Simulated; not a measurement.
A 4-atom cell of HCl started from a crystallographic database with hydrogen sites as listed, relaxed with r2SCAN+rVV10, was run in a plane-wave code under altered settings. All numbers are computed, without spin polarisation but where a row says otherwise.

```
CELL_PARAMETERS angstrom
2.87276 -2.44939 0.00000
2.87276 2.44939 0.00000
0.00000 0.00000 5.12025
ATOMIC_POSITIONS crystal
H 0.93681 0.06319 0.17664
H 0.06319 0.93681 0.67664
Cl 0.75153 0.24847 0.99336
Cl 0.24847 0.75153 0.49336
```

The base run's other keys:
```yaml
kpoints:
  mp_grid: { grid: [4, 4, 2] }
hamiltonian:
  xc: hse06
scf:
  occupations: { method: fixed }
  n_extra_bands: 5
```

It takes 11 iterations with 1413 plane waves at 420 eV and 14 k points, and leaves a mean stress of +1.05 GPa. The gap over this mesh is 7.272 eV. It ran on 4 threads of Arm Neoverse V2, on a shared host.

Outcomes, with energy and stress as changes against the base:
```csv
setting,outcome,ΔF (meV/atom),Δ mean stress (GPa),gap on the mesh (eV),iterations,wall time
scf.exx.ecutfock_ratio: 1,converged,-0.5,0.0,7.272,11,5.8 s
"PBE hybrid, exx coeff 0.35, omega 0.3 1/Å",converged,–,-0.3,7.506,13,6.2 s
basis.ecutwfc: 80,"converged, warned",+7832,-2.4,6.267,13,1.1 s
basis.ecutwfc: 250,"converged, warned",+55,+0.3,7.265,12,2.9 s
```
A dash marks a value that wasn't obtained or can't be compared. Stress is positive in compression. The base took 6.3 s. The base's mesh is coarse for a hybrid, so its own values aren't converged.

- PBE hybrid, exx coeff 0.35, omega 0.3 1/Å. That is 35 % exact exchange, screened with ω = 0.3 1/Å, against HSE06's 25 % screened at 0.208 1/Å. The mean stress moves by -0.3 GPa and the gap on the mesh by +0.234 eV (to 7.506). Totals of different functionals aren't comparable.
- basis.ecutwfc: 80. 121 plane waves in place of 1413. The free energy moves by +7832 meV an atom, the mean stress by -2.4 GPa (single components by up to 5.6) and the gap on the mesh by -1.005 eV (to 6.267). The basis is too small: these are errors of the cutoff. Warned: cutoff below recommended.
- basis.ecutwfc: 250. 649 plane waves in place of 1413. The free energy moves by +55 meV an atom, the mean stress by +0.3 GPa and the gap on the mesh by -0.006 eV (to 7.265). The basis is too small: these are errors of the cutoff. Warned: cutoff below recommended.

Within 1 meV an atom, 0.1 GPa and 0.005 eV of the base stay: scf.exx.ecutfock_ratio: 1.

The stress of a hybrid is loosely converged in these runs.

The meshes of the hybrids are coarse, so their gaps aren't converged to the digits shown.
